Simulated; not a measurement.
Runs of the program on BaTiO3. Symmetry: Pm-3m, No. 221, cubic system. Conventional cell: a = 4.006 Å, b = 4.006 Å, c = 4.006 Å, α = 90.00°, β = 90.00°, γ = 90.00°. Around Ba (site symmetry m-3m) lie 12 O at 2.83 Å. Ti (site symmetry m-3m) has 6 O at 2.00 Å as nearest neighbours. Around O (site symmetry 4/mmm) lie 2 Ti at 2.00 Å.

```tsv
level	cutoff (eV)	gap on the mesh (eV)	pressure (GPa)
PBE	358	(c)	1.7
PBEsol	358	(b)	-4.6
LDA	357	(a)	-9.3
r2SCAN	358	2.21	-1.6
```

Alike in all rows: task band structure; potentials or basis all-electron LAPW, scalar-relativistic; no spin polarisation; cell as given; k mesh 7 × 7 × 7; smearing fermi-dirac 0.05 eV; basis error allowed 0.002 eV/atom.

Question: Estimate the missing entries.

Answer: (a) 1.78; (b) 1.82; (c) 1.86.

Caveats: spin-orbit coupling is left out, which moves the levels of the heavy elements.

A k mesh can miss the band edges, and the runs leave out spin-orbit coupling on Ba.

Wall time of the runs with 5 atoms in the input: LDA band structure, 20 s; PBE band structure, 20 s; PBEsol band structure, 20 s; r2SCAN band structure, 23 s. They ran on 4 threads of Arm Neoverse N1. This isn't a like-for-like benchmark. The hosts were shared, and the program was a development build.
